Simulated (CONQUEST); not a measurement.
The system is GaP.

```
Ga P
1.0
     3.85409    0.00000    0.00000
     0.00000    3.85409    0.00000
     0.00000    0.00000    5.45050
Ga P
2 2
Direct
  0.00885 0.00717 0.99145
  0.50885 0.50717 0.49145
  0.00019 0.50025 0.24738
  0.50019 0.00025 0.74738
```

The cell isn't the ideal one: atoms moved at random, drawn with an rms of 0.05 Å.

Program: CONQUEST 1.3. Alike in all runs: task single point; level PBE; no spin polarisation; cell atoms moved at random, drawn with an rms of 0.05 Å; k mesh 7 × 7 × 5; smearing fermi-dirac 0.05 eV.

Q: Order these runs on this cell by their band gap on the k mesh, lowest first.
A. potentials or basis PseudoDojo NC PBE, DZP, grid cutoff 300 Ha
B. potentials or basis PseudoDojo NC PBE, DZ, grid cutoff 120 Ha
C. potentials or basis PseudoDojo NC PBE, SZ, grid cutoff 120 Ha

A: A (1.36 eV), B (1.66 eV), C (1.95 eV).

Caveats: an odd mesh through Γ misses points on the zone boundary, where band edges often lie; the basis of atomic orbitals isn't converged, which shifts pressures, moduli and gaps; the atomic basis is small (some runs); the box holds several primitive cells, so bands are folded and the points are those of the box's own zone (some runs).

Time and hardware: 3 timed runs behind this (PBE single point) took 24 s to 2.3 min of wall time each, on one thread of Intel Xeon 6975P-C (Granite Rapids) or Intel Xeon Platinum 8259CL (Skylake/Cascade Lake). Launch command: `Conquest`. The hosts were shared with other jobs, which can slow a run.
